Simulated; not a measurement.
Level of theory: DFT PBE, scalar-relativistic, plane waves, PAW. All cells share a 420 eV cutoff and Γ-centred k meshes spaced at most about 0.3 Å⁻¹ (about 0.25 or finer for metals, 2π included). No spin polarisation.

These are static total energies at zero pressure.

Two forms of Ag3O4 were relaxed alike.

A. Space group Pm-3m (No. 221), cubic, a = 4.471 Å. Around Ag lie 6 O at 2.24 Å; O on a site of symmetry m-3m is surrounded by 6 Ag at 2.24 Å; O on a site of symmetry 4/mmm is surrounded by 4 Ag at 2.24 Å.

B. Space group P2_1/c (No. 14), monoclinic, a = 3.795 Å, b = 9.268 Å, c = 5.712 Å, β = 104.3°. Around Ag on a site of symmetry 1 lie 4 O at 2.05–2.08 Å; Ag on a site of symmetry -1 has 4 O at 2.06–2.07 Å; O on its first site is surrounded by 3 Ag at 2.05–2.07 Å; O on its second site is surrounded by 3 Ag at 2.07–2.08 Å.

Question: Which is lower in energy, and by how much?

Answer: B is lower, by 0.31 eV/atom. A has space group Pm-3m (No. 221), 12.8 Å³/atom and no gap on its mesh; B has space group P2_1/c (No. 14), 13.9 Å³/atom and no gap. Counting O atoms around Ag (those within 1.25 times the shortest such distance or 1.15 times the sum of covalent radii), A has Ag 6 and B has Ag 4. The lower one is the more open, so pressure narrows the difference. Origin: A, invented; B, reached from a cell as deposited in COD, among other starts.

In Pm-3m an odd number of electrons in the primitive cell allows no gap without spin; a larger cell or a magnetic state could open one. A magnetic state wasn't ruled out in cells without spin, among them Pm-3m, P2_1/c. Cells relaxed within their symmetry can be saddle points.
